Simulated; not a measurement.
input.yaml

```yaml
crystal:
  lattice:
    - [13.0, 0.0, 0.0]
    - [0.0, 12.8, 0.0]
    - [0.0, 0.0, 6.5763360135]
  atoms:
    - { symbol: Ga, position: [0.5, 0.4550176699, 0.9999931745], spin: 0.3 }
    - { symbol: Ga, position: [0.3465739202, 0.3650530097, 0.4999931745], spin: 0.3 }
    - { symbol: Ga, position: [0.6534260798, 0.3650530097, 0.4999931745], spin: 0.3 }
    - { symbol: Ga, position: [0.5, 0.6349469903, 0.4999931745], spin: 0.3 }
    - { symbol: As, position: [0.5, 0.4550176699, 0.3740068255], spin: 0.3 }
    - { symbol: As, position: [0.3465739202, 0.3650530097, 0.8740068255], spin: 0.3 }
    - { symbol: As, position: [0.6534260798, 0.3650530097, 0.8740068255], spin: 0.3 }
    - { symbol: As, position: [0.5, 0.6349469903, 0.8740068255], spin: 0.3 }
basis:
  ecutwfc: 420
kpoints:
  mp_grid: { grid: [1, 1, 5] }
hamiltonian:
  xc: pbesol
scf:
  occupations: { method: gaussian, width: 0.05 }
output:
  forces: true
  stress: true
  eigenvalues: true
  populations: true
  write_density: true
  write_potential: true
  elf: true
  volumetric_format: npy
magnetization:
  spin_polarized: true
relax:
  adjacent_minimum: "off"
  f_tol: 0.02
  max_steps: 45
  cell: { fix: [a, b, alpha, beta, gamma], stress_tol: 0.03 }
```

Run as
```bash
dft run input.yaml --threads 4 --pin off --max-ram 9216MiB --backend cpu --events-out ev --progress --plain --runs-dir out
```

Level of theory: DFT PBEsol, scalar-relativistic, plane waves, PAW.

From the run's log, abridged:

```
Pseudopotentials: kind: paw
Pseudopotential: Ga, paw, valence charge 13, recommended cutoff 420 eV (normal)
Pseudopotential: As, paw, valence charge 15, recommended cutoff 420 eV (normal)
Functional definition: PBEsol
Crystal: 8 atoms, lattice volume = 1094.302 Å³
Basis set: ecut = 420 eV, 21365 PW (Γ), exchange–correlation on 180×180×90 points (8 copies of the dense FFT grid, shifted against one another)
Bands: 69, of which v1, the nominal top of the filled ones, is band 56 counted from 1 (55 counted from 0)
Symmetry: 2 space group operations
Space group: Pm (ITA 6), of the structure as read, at distance tolerance 1.0e-4 Å
Magnetic group: BNS 6.18 (UNI 25), of the structure as read, at distance tolerance 1.0e-4 Å
k-points: 3 of 5 (time reversal used)
Initial density: superposition of atomic densities (neutral atoms: chi_scale 0, normalization atom)
Starting moments: Σ|m| = 2.4 μB on 8 of 8 sites
Initial wavefunctions: pseudopotential atomic-orbital guess
Functional: x = pbesol(κ = 0.804, μ = 0.12345679), c = pbesol(β = 0.046)
SCF iter   1: F=—  HF=-34218.663044 eV  |F-HF|=—  |Δ(HF+E_count)|=         —  Δρ=1.32e-2 (↑1.29e-2 ↓1.32e-2) dr2=7.45e0  dr2_m=1.16e0  M=0.898 μB ∫|m|=0.903 μB  β_m=0.30  ethr=3.10e-3  ⟨swp⟩=6.3  Hψ=1683  notcnv=0  defer=8
spin=Collinear: LDOS preconditioning applied to the charge; magnetization (m = ρ↑ − ρ↓) channel mixes plain (no charge-response kernel on spin).
SCF iter   2: F=—  HF=-34218.102927 eV  |F-HF|=—  |Δ(HF+E_count)|=   5.60e-1  Δρ=9.84e-3 (↑9.25e-3 ↓9.84e-3) dr2=5.19e0  dr2_m=5.77e-1  M=0.928 μB ∫|m|=0.936 μB  β_m=0.30  ethr=3.10e-3  ⟨swp⟩=2.0  Hψ=510  notcnv=0  defer=33
SCF iter   3: F=—  HF=-34217.268957 eV  |F-HF|=—  |Δ(HF+E_count)|=   8.34e-1  Δρ=6.73e-3 (↑6.28e-3 ↓6.73e-3) dr2=1.41e0  dr2_m=2.84e-1  M=0.938 μB ∫|m|=0.947 μB  β_m=0.30  ethr=3.10e-3  ⟨swp⟩=3.0  Hψ=496  notcnv=0  defer=33
SCF iter   4: F=—  HF=-34217.149102 eV  |F-HF|=—  |Δ(HF+E_count)|=   1.20e-1  Δρ=4.55e-3 (↑4.55e-3 ↓4.17e-3) dr2=6.38e-1  dr2_m=1.46e-1  M=0.434 μB ∫|m|=0.464 μB  β_m=0.30  ethr=1.26e-3  ⟨swp⟩=2.3  Hψ=643  notcnv=0  defer=44
SCF iter   5: F=—  HF=-34217.034729 eV  |F-HF|=—  |Δ(HF+E_count)|=   1.14e-1  Δρ=3.32e-3 (↑3.32e-3 ↓2.90e-3) dr2=9.40e-2  dr2_m=7.55e-2  M=0.247 μB ∫|m|=0.297 μB  β_m=0.30  ethr=5.69e-4  ⟨swp⟩=3.0  Hψ=489  notcnv=0  defer=44
SCF iter   6: F=—  HF=-34217.046183 eV  |F-HF|=—  |Δ(HF+E_count)|=   1.15e-2  Δρ=2.18e-3 (↑2.02e-3 ↓2.18e-3) dr2=2.48e-2  dr2_m=4.01e-2  M=0.107 μB ∫|m|=0.186 μB  β_m=0.30  ethr=8.39e-5  ⟨swp⟩=2.0  Hψ=530  notcnv=0  defer=44
SCF iter   7: F=—  HF=-34217.051084 eV  |F-HF|=—  |Δ(HF+E_count)|=   4.90e-3  Δρ=1.46e-3 (↑1.46e-3 ↓1.44e-3) dr2=7.89e-3  dr2_m=2.02e-2  M=0.086 μB ∫|m|=0.159 μB  β_m=0.30  ethr=2.22e-5  ⟨swp⟩=2.0  Hψ=520  notcnv=0  defer=44
SCF iter   8: F=—  HF=-34217.055290 eV  |F-HF|=—  |Δ(HF+E_count)|=   4.21e-3  Δρ=1.07e-3 (↑1.07e-3 ↓9.80e-4) dr2=2.39e-3  dr2_m=1.03e-2  M=0.066 μB ∫|m|=0.134 μB  β_m=0.30  ethr=7.05e-6  ⟨swp⟩=2.0  Hψ=496  notcnv=0  defer=44
Mixer restart at iter 8: flushing history
spin-set hold released at iteration 8 (site moments contracting): the magnetisation degrees of freedom join the quasi-Newton model from the next iteration; the mixer history was flushed
SCF iter   9: F=—  HF=-34217.057141 eV  |F-HF|=—  |Δ(HF+E_count)|=   1.85e-3  Δρ=7.60e-4 (↑7.60e-4 ↓7.19e-4) dr2=1.59e-3  dr2_m=5.33e-3  M=0.047 μB ∫|m|=0.111 μB  β_m=0.65  ethr=2.13e-6  ⟨swp⟩=2.0  Hψ=388  notcnv=0  defer=44
SCF iter  10: F=—  HF=-34217.060046 eV  |F-HF|=—  |Δ(HF+E_count)|=   2.90e-3  Δρ=9.36e-5 (↑9.36e-5 ↓7.91e-5) dr2=1.95e-4  dr2_m=4.44e-5  M=0.010 μB ∫|m|=0.047 μB  β_m=0.62  ethr=1.42e-6  ⟨swp⟩=2.0  Hψ=492  notcnv=0  defer=44
SCF iter  11: F=—  HF=-34217.060075 eV  |F-HF|=—  |Δ(HF+E_count)|=   2.87e-5  Δρ=6.33e-5 (↑6.33e-5 ↓4.86e-5) dr2=5.77e-5  dr2_m=2.41e-5  M=0.006 μB ∫|m|=0.040 μB  β_m=0.65  ethr=1.74e-7  ⟨swp⟩=2.0  Hψ=586  notcnv=0  defer=44
SCF iter  12: F=—  HF=-34217.060110 eV  |F-HF|=—  |Δ(HF+E_count)|=   3.54e-5  Δρ=4.69e-5 (↑4.69e-5 ↓4.06e-5) dr2=1.63e-5  dr2_m=1.76e-5  M=0.004 μB ∫|m|=0.043 μB  β_m=0.83  ethr=5.15e-8  ⟨swp⟩=2.0  Hψ=540  notcnv=0  defer=44
SCF iter  13: F=—  HF=-34217.060214 eV  |F-HF|=—  |Δ(HF+E_count)|=   1.04e-4  Δρ=6.09e-5 (↑6.09e-5 ↓6.03e-5) dr2=1.36e-6  dr2_m=3.67e-5  M=0.002 μB ∫|m|=0.072 μB  β_m=0.91  ethr=1.45e-8  ⟨swp⟩=3.0  Hψ=690  notcnv=0  defer=44
SCF iter  14: F=-34217.061083 eV  HF=-34217.060680 eV  |F-HF|=4.04e-4  |Δ(HF+E_count)|=   4.65e-4  Δρ=1.40e-4 (↑1.40e-4 ↓1.38e-4) dr2=4.51e-6  dr2_m=1.92e-4  M= 0.000 μB ∫|m|=0.165 μB  β_m=0.61  ethr=1.21e-9  ⟨swp⟩=4.0  Hψ=883  notcnv=0  defer=42
SCF iter  15: F=-34217.064520 eV  HF=-34217.062724 eV  |F-HF|=1.80e-3  |Δ(HF+E_count)|=   2.04e-3  Δρ=2.98e-4 (↑2.98e-4 ↓2.89e-4) dr2=4.45e-5  dr2_m=8.60e-4  M=-0.001 μB ∫|m|=0.357 μB  β_m=0.54  ethr=1.21e-9  ⟨swp⟩=4.0  Hψ=1137  notcnv=0  defer=40
SCF iter  16: F=-34217.076565 eV  HF=-34217.070717 eV  |F-HF|=5.85e-3  |Δ(HF+E_count)|=   7.99e-3  Δρ=5.68e-4 (↑5.68e-4 ↓5.27e-4) dr2=6.05e-4  dr2_m=2.95e-3  M=-0.001 μB ∫|m|=0.710 μB  β_m=0.58  ethr=1.21e-9  ⟨swp⟩=4.5  Hψ=1179  notcnv=0  defer=40
SCF iter  17: F=-34217.102076 eV  HF=-34217.095274 eV  |F-HF|=6.80e-3  |Δ(HF+E_count)|=   2.46e-2  Δρ=8.45e-4 (↑8.45e-4 ↓6.96e-4) dr2=6.44e-3  dr2_m=5.32e-3  M=0.002 μB ∫|m|=1.261 μB  β_m=0.99  ethr=1.21e-9  ⟨swp⟩=5.0  Hψ=1264  notcnv=0  defer=40
SCF iter  18: F=-34217.063448 eV  HF=-34217.062073 eV  |F-HF|=1.37e-3  |Δ(HF+E_count)|=   3.32e-2  Δρ=2.58e-4 (↑2.50e-4 ↓2.58e-4) dr2=6.76e-6  dr2_m=6.48e-4  M=0.001 μB ∫|m|=0.310 μB  β_m=0.50  ethr=1.21e-9  ⟨swp⟩=6.0  Hψ=1385  notcnv=0  defer=40  recentre
SCF iter  19: F=-34217.106477 eV  HF=-34217.132846 eV  |F-HF|=2.64e-2  |Δ(HF+E_count)|=   7.08e-2  Δρ=8.44e-4 (↑8.44e-4 ↓6.35e-4) dr2=4.21e-2  dr2_m=1.72e-3  M=0.003 μB ∫|m|=1.932 μB  β_m=0.81  ethr=1.21e-9  ⟨swp⟩=6.2  Hψ=1693  notcnv=0  defer=40
SCF iter  20: F=-34217.050001 eV  HF=-34217.054650 eV  |F-HF|=4.65e-3  |Δ(HF+E_count)|=   7.82e-2  Δρ=2.05e-3 (↑1.54e-3 ↓2.05e-3) dr2=9.15e-2  dr2_m=2.55e-2  M=0.004 μB ∫|m|=2.576 μB  β_m=0.65  ethr=1.21e-9  ⟨swp⟩=6.0  Hψ=1702  notcnv=0  defer=40  recentre
SCF iter  21: F=-34217.049907 eV  HF=-34216.991898 eV  |F-HF|=5.80e-2  |Δ(HF+E_count)|=   6.28e-2  Δρ=2.35e-3 (↑2.05e-3 ↓2.35e-3) dr2=6.27e-2  dr2_m=4.40e-2  M=0.031 μB ∫|m|=2.683 μB  β_m=0.81  ethr=1.21e-9  ⟨swp⟩=5.5  Hψ=1344  notcnv=0  defer=40  recentre
SCF iter  22: F=-34217.113541 eV  HF=-34217.110674 eV  |F-HF|=2.87e-3  |Δ(HF+E_count)|=   1.19e-1  Δρ=8.12e-4 (↑8.12e-4 ↓7.03e-4) dr2=1.02e-2  dr2_m=4.60e-3  M=0.002 μB ∫|m|=1.534 μB  β_m=0.90  ethr=1.21e-9  ⟨swp⟩=6.7  Hψ=1691  notcnv=0  defer=40
SCF iter  23: F=-34217.117929 eV  HF=-34217.113495 eV  |F-HF|=4.43e-3  |Δ(HF+E_count)|=   2.82e-3  Δρ=7.65e-4 (↑7.65e-4 ↓6.53e-4) dr2=6.94e-3  dr2_m=4.28e-3  M=0.003 μB ∫|m|=1.627 μB  β_m=0.95  ethr=1.21e-9  ⟨swp⟩=4.0  Hψ=1213  notcnv=0  defer=40
   ...
Crystal: 8 atoms, lattice volume = 808.958 Å³
Basis set: ecut = 420 eV, 15797 PW (Γ), exchange–correlation on 180×180×90 points (8 copies of the dense FFT grid, shifted against one another)
SCF iter   1: F=—  HF=-34220.704190 eV  |F-HF|=—  |Δ(HF+E_count)|=         —  Δρ=7.36e-4 (↑4.73e-4 ↓7.36e-4) dr2=1.28e-3  dr2_m=2.38e-3  M=0.379 μB ∫|m|=0.404 μB  β_m=0.30  ethr=1.18e-6  ⟨swp⟩=3.7  Hψ=2288  notcnv=0
spin=Collinear: Resta preconditioning applied to the charge; magnetization (m = ρ↑ − ρ↓) channel mixes plain (no charge-response kernel on spin).
SCF iter   2: F=—  HF=-34220.704746 eV  |F-HF|=—  |Δ(HF+E_count)|=   5.56e-4  Δρ=5.13e-4 (↑3.34e-4 ↓5.13e-4) dr2=4.29e-4  dr2_m=1.18e-3  M=0.379 μB ∫|m|=0.405 μB  β_m=0.58  ethr=1.14e-6  ⟨swp⟩=2.2  Hψ=509  notcnv=0
SCF iter   3: F=—  HF=-34220.705520 eV  |F-HF|=—  |Δ(HF+E_count)|=   7.74e-4  Δρ=8.33e-5 (↑6.70e-5 ↓8.33e-5) dr2=4.20e-4  dr2_m=2.73e-5  M=0.380 μB ∫|m|=0.405 μB  β_m=0.49  ethr=3.83e-7  ⟨swp⟩=3.5  Hψ=907  notcnv=0
SCF iter   4: F=—  HF=-34220.705461 eV  |F-HF|=—  |Δ(HF+E_count)|=   5.92e-5  Δρ=2.15e-5 (↑2.15e-5 ↓2.06e-5) dr2=3.23e-5  dr2_m=1.91e-6  M=0.380 μB ∫|m|=0.406 μB  β_m=0.44  ethr=3.75e-7  ⟨swp⟩=2.7  Hψ=635  notcnv=0
SCF iter   5: F=—  HF=-34220.705442 eV  |F-HF|=—  |Δ(HF+E_count)|=   1.90e-5  Δρ=1.19e-5 (↑1.19e-5 ↓1.11e-5) dr2=2.71e-6  dr2_m=4.40e-7  M=0.380 μB ∫|m|=0.406 μB  β_m=0.51  ethr=2.88e-8  ⟨swp⟩=2.3  Hψ=775  notcnv=0
SCF iter   6: F=—  HF=-34220.705442 eV  |F-HF|=—  |Δ(HF+E_count)|=   1.06e-7  Δρ=4.46e-6 (↑4.46e-6 ↓4.17e-6) dr2=6.68e-7  dr2_m=7.14e-8  M=0.380 μB ∫|m|=0.406 μB  β_m=0.51  ethr=2.42e-9  ⟨swp⟩=3.0  Hψ=869  notcnv=0
SCF iter   7: F=-34220.705442 eV  HF=-34220.705442 eV  |F-HF|=4.99e-8  |Δ(HF+E_count)|=   8.68e-9  Δρ=1.95e-6 (↑1.37e-6 ↓1.95e-6) dr2=8.93e-8  dr2_m=1.33e-8  M=0.380 μB ∫|m|=0.406 μB  β_m=0.51  ethr=1.17e-10  ⟨swp⟩=18.2  Hψ=4770  notcnv=0
SCF iter   8: F=-34220.705442 eV  HF=-34220.705442 eV  |F-HF|=6.66e-9  |Δ(HF+E_count)|=   4.53e-9  Δρ=9.34e-7 (↑7.72e-7 ↓9.34e-7) dr2=4.40e-9  dr2_m=4.21e-9  M=0.380 μB ∫|m|=0.406 μB  β_m=0.58  ethr=7.97e-11  ⟨swp⟩=8.8  Hψ=3462  notcnv=0
SCF iter   9: F=-34220.705442 eV  HF=-34220.705442 eV  |F-HF|=4.29e-10  |Δ(HF+E_count)|=   9.12e-9  Δρ=3.59e-7 (↑3.05e-7 ↓3.59e-7) dr2=9.86e-10  dr2_m=6.87e-10  M=0.380 μB ∫|m|=0.406 μB  β_m=0.58  ethr=3.93e-12  ⟨swp⟩=8.2  Hψ=3582  notcnv=0
SCF iter  10: F=-34220.705442 eV  HF=-34220.705442 eV  |F-HF|=2.33e-10  |Δ(HF+E_count)|=   1.42e-9  Δρ=1.29e-7 (↑1.29e-7 ↓1.19e-7) dr2=4.75e-11  dr2_m=1.04e-10  M=0.380 μB ∫|m|=0.406 μB  ethr=1.00e-12  ⟨swp⟩=7.5  Hψ=3021  notcnv=0
SCF 24 converged in 10 iterations: F = -34220.705442 eV  dr2 = 4.75e-11
relax step  24: F+E_penalty+E_count = -34220.70544195 eV  Δ(F+E_penalty+E_count) = -1.774e-3 eV  max|allowed force component| = 9.847e-3 eV/Å  Δτ_max = 0.0218 Å  P = +0.005 GPa  Ω = 808.958 Å³  energy of the carried Pulay correction = +9.468e-3 eV  fix = [a, b, alpha, beta, gamma]  reactions: a +0.007, b +0.007 GPa; alpha -0.001 GPa/rad (10 SCF iters, dr2 threshold 1.31e-7 eV, accepted)
Basis set: ecut = 420 eV, 15797 PW (Γ), exchange–correlation on 180×180×72 points (8 copies of the dense FFT grid, shifted against one another)
Initial wavefunctions: pseudopotential atomic-orbital guess (no wavefunctions were taken with the density)
SCF iter   1: F=—  HF=-34220.700366 eV  |F-HF|=—  |Δ(HF+E_count)|=         —  Δρ=4.32e-5 (↑4.32e-5 ↓4.30e-5) dr2=1.63e-5  dr2_m=6.76e-9  M=0.380 μB ∫|m|=0.406 μB  β_m=0.30  ethr=2.46e-7  ⟨swp⟩=4.0  Hψ=2711  notcnv=0
spin=Collinear: Resta preconditioning applied to the charge; magnetization (m = ρ↑ − ρ↓) channel mixes plain (no charge-response kernel on spin).
SCF iter   2: F=—  HF=-34220.700364 eV  |F-HF|=—  |Δ(HF+E_count)|=   1.86e-6  Δρ=3.68e-5 (↑3.68e-5 ↓3.66e-5) dr2=1.45e-5  dr2_m=3.33e-9  M=0.380 μB ∫|m|=0.406 μB  β_m=0.52  ethr=1.46e-8  ⟨swp⟩=2.5  Hψ=735  notcnv=0
SCF iter   3: F=—  HF=-34220.700367 eV  |F-HF|=—  |Δ(HF+E_count)|=   3.05e-6  Δρ=7.08e-6 (↑7.08e-6 ↓7.06e-6) dr2=5.59e-7  dr2_m=2.14e-10  M=0.380 μB ∫|m|=0.406 μB  β_m=0.53  ethr=1.30e-8  ⟨swp⟩=2.7  Hψ=681  notcnv=0
SCF iter   4: F=—  HF=-34220.700373 eV  |F-HF|=—  |Δ(HF+E_count)|=   6.32e-6  Δρ=1.46e-6 (↑1.46e-6 ↓1.46e-6) dr2=8.63e-8  dr2_m=1.15e-11  M=0.380 μB ∫|m|=0.406 μB  β_m=0.48  ethr=4.99e-10  ⟨swp⟩=2.0  Hψ=631  notcnv=0
SCF iter   5: F=—  HF=-34220.700373 eV  |F-HF|=—  |Δ(HF+E_count)|=   1.75e-8  Δρ=6.02e-7 (↑6.01e-7 ↓6.02e-7) dr2=9.06e-9  dr2_m=5.44e-12  M=0.380 μB ∫|m|=0.406 μB  β_m=0.54  ethr=7.70e-11  ⟨swp⟩=2.8  Hψ=744  notcnv=0
SCF iter   6: F=—  HF=-34220.700373 eV  |F-HF|=—  |Δ(HF+E_count)|=   2.32e-9  Δρ=2.71e-7 (↑2.71e-7 ↓2.69e-7) dr2=3.92e-9  dr2_m=2.15e-12  M=0.380 μB ∫|m|=0.406 μB  β_m=0.52  ethr=8.09e-12  ⟨swp⟩=2.7  Hψ=715  notcnv=0
SCF iter   7: F=—  HF=-34220.700373 eV  |F-HF|=—  |Δ(HF+E_count)|=  1.96e-10  Δρ=1.06e-7 (↑1.06e-7 ↓1.05e-7) dr2=7.85e-10  dr2_m=3.48e-13  M=0.380 μB ∫|m|=0.406 μB  β_m=0.46  ethr=3.50e-12  ⟨swp⟩=2.0  Hψ=483  notcnv=0
SCF iter   8: F=—  HF=-34220.700373 eV  |F-HF|=—  |Δ(HF+E_count)|=  1.46e-10  Δρ=5.07e-8 (↑5.07e-8 ↓5.00e-8) dr2=4.66e-11  dr2_m=1.50e-13  M=0.380 μB ∫|m|=0.406 μB  β_m=0.47  ethr=1.00e-12  ⟨swp⟩=2.0  Hψ=472  notcnv=0
SCF iter   9: F=-34220.700373 eV  HF=-34220.700373 eV  |F-HF|=1.75e-10  |Δ(HF+E_count)|=  8.00e-11  Δρ=2.44e-8 (↑2.44e-8 ↓2.42e-8) dr2=6.72e-12  dr2_m=5.17e-14  M=0.380 μB ∫|m|=0.406 μB  ethr=1.00e-12  ⟨swp⟩=11.3  Hψ=1954  notcnv=0
SCF 25 converged in 9 iterations: F = -34220.700373 eV  dr2 = 6.72e-12
WARN: The output density's exchange-correlation potential varies sharply where the density is thin. Do not read a vacuum level from v_tot or v_xc, or from such a field of the output density. On a cell that repeats whose density bears no net charge and no dipole along the vacuum's axis use v_es (v_loc + v_h of the components); under efield.dipole_correction with no amplitude use v_es + v_field, which holds any external_charges[].barrier, or the levels of the report's work_function block, which leave it out; under a non-zero efield.amplitude the vacuum is tilted and has no level; on a cell that repeats and bears such a dipole with no correction it is tilted too, and efield.dipole_correction wi ...
SCF converged after 9 iterations
Magnetization: 0.3803 μB (56.1901 up, 55.8099 down)
Absolute magnetization: 0.4029 μB (∫|ρ↑−ρ↓|, with the PAW one-centre terms)
Spin contamination: 0.0006 ħ² per cell (⟨S²⟩ above its minimum at these occupations)
Per-site moments (μB) at R_I (Å): [(0.01927755, 0.99757552), (-0.00017035, 1.02256410), (-0.00017035, 1.02256410), (0.00794524, 1.01671663), (0.08382084, 1.02294465), (0.01186572, 0.99757552), (0.01186572, 0.99757552), (0.06050514, 1.01671663)]
Free energy (F): -34220.700373 eV
Harris-Foulkes:  -34220.700373 eV  (|F-HF|=1.75e-10)
Internal energy: -34220.698738 eV  (E = F + TS)
E sigma→0 (E₀):  -34220.699556 eV
Entropy (-TS):   -0.001635 eV (-0.204 meV/atom)
Fermi energy:    -1.644802 eV
--- Per-component energies (eV) ---
  E_band       = -2365.119349
  E_kinetic    = 869.016216
  E_local      = -49961.173462  (includes V_loc(G=0)·N_el)
  E_nonlocal   = -977.078320
  E_hartree    = 24474.375214
  E_xc         = -584.639043
  E_vxc        = -542.738869  (∫ρ·V_xc dr)
  E_paw        = -14958.828767  (= ΣΔE_a)
  E_vpaw       = -701.895233  (= ΣTr[D̂ρ^β])
  E_aug_tail   = -0.000422  (compensation charges beyond the density's cutoff)
  E_ewald      = 6910.312219
  E_core_change = 7.317626  (= ΣΔE_core)
  E_smearing   = -0.001635  (= −TS)
--- Forces (eV/Å), atoms counted from 1 ---
  atom   1  Ga     0.00000000     0.00976514    -0.00218034
  atom   2  Ga     0.00193064     0.00221925    -0.00240889
  atom   3  Ga    -0.00193064     0.00221925    -0.00240889
  atom   4  Ga     0.00000000     0.00283680     0.00042144
  atom   5  As     0.00000000    -0.00878347     0.00218332
  atom   6  As     0.00001931    -0.00471489     0.00225661
  atom   7  As    -0.00001931    -0.00471489     0.00225661
  atom   8  As     0.00000000     0.00117225    -0.00011985
--- Stress (GPa, compression-positive) ---
        0.005004       0.000000       0.000000
        0.000000       0.005358       0.000788
        0.000000       0.000788      -0.002783
  P = ⅓ Tr σ = 0.0025 GPa (0.025 kbar)
--- Band table (eV; the first three rows and the last of 6) ---
  k-point 0 ↑: bands = ["-37.3812", "-37.3598", "-37.3391", "-37.3183", "-37.3139", "-36.9914", "-36.9911", "-36.9751", "-36.9751", "-36.9110", "-36.9110", "-36.9000", "-36.8949", "-36.8947", "-36.8858", "-36.8765", "-36.8764", "-36.7378", "-36.7376", "-36.6954", "-16.9797", "-16.9149", "-16.9145", "-16.8479", "-16.8404", "-16.8279", "-16.8137", "-16.8125", "-16.8072", "-16.7778", "-16.7744", "-16.7686", "-16.7395", "-16.7320", "-16.7026", "-16.6673", "-16.6221", "-16.5982", "-16.5803", "-16.5657", "-14.3917", "-12.5174", "-12.4484", "-11.1773", "-6.9906", "-6.6596", "-6.3533", "-5.8289", "-4.9843", "-4.9183", "-4.8934", "-4.8650", "-3.6900", "-3.3628", "-3.1322", "-2.7434", "-2.5844", "-1.0 ...
  k-point 1 ↑: bands = ["-37.3810", "-37.3598", "-37.3390", "-37.3183", "-37.3139", "-36.9912", "-36.9909", "-36.9751", "-36.9751", "-36.9110", "-36.9110", "-36.8998", "-36.8949", "-36.8947", "-36.8858", "-36.8765", "-36.8764", "-36.7378", "-36.7376", "-36.6953", "-16.9514", "-16.8976", "-16.8944", "-16.8474", "-16.8409", "-16.8277", "-16.8138", "-16.8089", "-16.8021", "-16.7747", "-16.7724", "-16.7694", "-16.7395", "-16.7305", "-16.7044", "-16.6688", "-16.6260", "-16.5983", "-16.5860", "-16.5688", "-14.2036", "-12.4138", "-12.3304", "-11.5417", "-8.1859", "-7.6076", "-7.2480", "-5.7664", "-4.9299", "-4.9203", "-4.3730", "-3.2509", "-3.1824", "-2.8218", "-2.8079", "-2.3308", "-1.2863", "-1.0 ...
  k-point 2 ↑: bands = ["-37.3806", "-37.3598", "-37.3390", "-37.3183", "-37.3139", "-36.9908", "-36.9906", "-36.9751", "-36.9751", "-36.9111", "-36.9111", "-36.8994", "-36.8949", "-36.8947", "-36.8859", "-36.8764", "-36.8763", "-36.7378", "-36.7376", "-36.6951", "-16.9016", "-16.8675", "-16.8673", "-16.8402", "-16.8377", "-16.8270", "-16.8198", "-16.8124", "-16.7911", "-16.7828", "-16.7693", "-16.7481", "-16.7394", "-16.7346", "-16.7090", "-16.6711", "-16.6318", "-16.5984", "-16.5953", "-16.5755", "-13.6464", "-12.5517", "-12.2082", "-12.0036", "-8.8183", "-8.4174", "-8.2475", "-7.0670", "-4.4182", "-4.2610", "-3.3550", "-3.1777", "-2.5751", "-2.5281", "-1.9758", "-1.7143", "-1.0707", "-0.2 ...
  k-point 2 ↓: bands = ["-37.3513", "-37.3351", "-37.3140", "-37.3092", "-37.3034", "-36.9883", "-36.9880", "-36.9723", "-36.9723", "-36.9092", "-36.9092", "-36.8914", "-36.8912", "-36.8818", "-36.8730", "-36.8729", "-36.8678", "-36.7300", "-36.7205", "-36.6837", "-16.8977", "-16.8672", "-16.8667", "-16.8397", "-16.8374", "-16.8271", "-16.8191", "-16.8124", "-16.7870", "-16.7797", "-16.7688", "-16.7437", "-16.7378", "-16.7136", "-16.7036", "-16.6686", "-16.6228", "-16.5900", "-16.5864", "-16.5679", "-13.5543", "-12.4934", "-12.1874", "-11.9210", "-8.7913", "-8.4077", "-8.1786", "-7.0250", "-4.3532", "-4.2219", "-3.3012", "-3.1348", "-2.5414", "-2.5065", "-1.9377", "-1.5753", "-1.0599", "-0.2 ...
--- Relaxed structure (24 steps of the walk, 22 accepted, 1 SCFs on fresh bases) ---
  F+E_penalty+E_count = -34220.70037344 eV   max|allowed force component| = 9.765e-3 eV/Å   (the final SCF, on the basis selected at the relaxed cell)
  cell:  # Å, volume = 808.9584 Å³
    - [13.0, 0.0, 0.0]
    - [0.0, 12.8, -2.89841814e-115]
    - [0.0, -1.48913840e-115, 4.86152890]
  atoms:
    - { symbol: Ga, position: [0.49999999, 0.43730155, 0.93704486] }
    - { symbol: Ga, position: [0.35420846, 0.33918166, 0.43713434] }
    - { symbol: Ga, position: [0.64579153, 0.33918166, 0.43713434] }
    - { symbol: Ga, position: [0.49999999, 0.67413849, 0.43678773] }
    - { symbol: As, position: [0.49999999, 0.47577301, 0.43698676] }
    - { symbol: As, position: [0.32766001, 0.36616885, 0.93705408] }
    - { symbol: As, position: [0.67233998, 0.36616885, 0.93705408] }
    - { symbol: As, position: [0.49999999, 0.64222725, 0.93680377] }
--- Löwdin populations: 8 sites ---
  site symbol q [e]    m [muB]
     0     Ga     12.9028     0.0230
     1     Ga     12.8509    -0.0002
     2     Ga     12.8509    -0.0002
     3     Ga     12.8751     0.0213
     4     As     14.9630     0.1478
     5     As     15.0636     0.0260
     6     As     15.0636     0.0260
     7     As     15.1009     0.1239
  spilling = 0.002940 (of n_electrons = 112.000000)
```

The relaxation met its thresholds.

The run took 24 min on 4 threads of Arm Neoverse N1, with other jobs on the host, peak memory 2.2 GiB.